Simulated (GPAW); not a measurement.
A run of GPAW 26.7.0 is set up as follows.

run.py

```python
from ase.calculators.mixing import SumCalculator
from ase.filters import FrechetCellFilter
from ase.io import read, write
from ase.optimize import LBFGS
from ase.units import GPa
from dftd3.ase import DFTD3
from gpaw import GPAW, PW, setup_paths

setup_paths.insert(0, '.')

atoms = read('Ni.xyz')
atoms.set_initial_magnetic_moments([1.0])

calc = GPAW(mode=PW(600),
            xc='PBEsol',
            kpts={'size': (13, 13, 13), 'gamma': True},
            occupations={'name': 'fermi-dirac', 'width': 0.05},
            nbands=17,
            convergence={'density': 1e-05, 'forces': 0.0001},
            maxiter=150,
            txt='gpaw.txt')
atoms.calc = SumCalculator([calc, DFTD3(method='pbesol', damping='d3bj')])
opt = LBFGS(FrechetCellFilter(atoms, scalar_pressure=-1 * GPa), trajectory='relax.traj', logfile='-')
done = opt.run(fmax=0.02, steps=60)
calc.write('gs.gpw')
write('result.traj', atoms)
print('Converged:', done)
print('Cell:', atoms.cell.cellpar().round(4))
print('Volume:', round(atoms.get_volume(), 4))
print(atoms.get_scaled_positions().round(5))
```

Ni.xyz

```xyz
1
Lattice="0.0000000000 1.7375729330 1.7375729330 1.7375729330 0.0000000000 1.7375729330 1.7375729330 1.7375729330 0.0000000000" Properties=species:S:1:pos:R:3 pbc="T T T"
Ni     0.0000000000      0.0000000000      0.0000000000
```

Potentials or basis: PAW data sets generated in the run's folder for this functional, pw.

Launch:

```bash
$ gpaw-setup -f PBEsol Ni
$ OMP_NUM_THREADS=1 python run.py
```

Predict the site moments.

Ni +0.66 μB.

Estimate the net moment.

0.63 μB per cell.

Predict the relaxed volume.

10.27 Å³/atom.

What does it give for the space group after relaxing (to 0.05 Å)?

Fm-3m (No. 225).

Final structure:
```
Ni
1.0
     0.00000    1.72528    1.72528
     1.72528    0.00000    1.72528
     1.72528    1.72528    0.00000
Ni
1
Direct
  0.00000 0.00000 0.00000
```

Caveat: each step starts from the last one's moments, so a moment once lost doesn't come back; the stock nickel data set gives pressures a few GPa off other programs; the real-space grid changes only in steps as the cell moves; pairwise dispersion overbinds metals, which lowers pressure and volume.

Time and hardware: the PBEsol+D3(BJ) cell relaxation behind this took 52 s of wall time on one thread of Arm Neoverse V2. The host was shared with other jobs, which can slow a run.
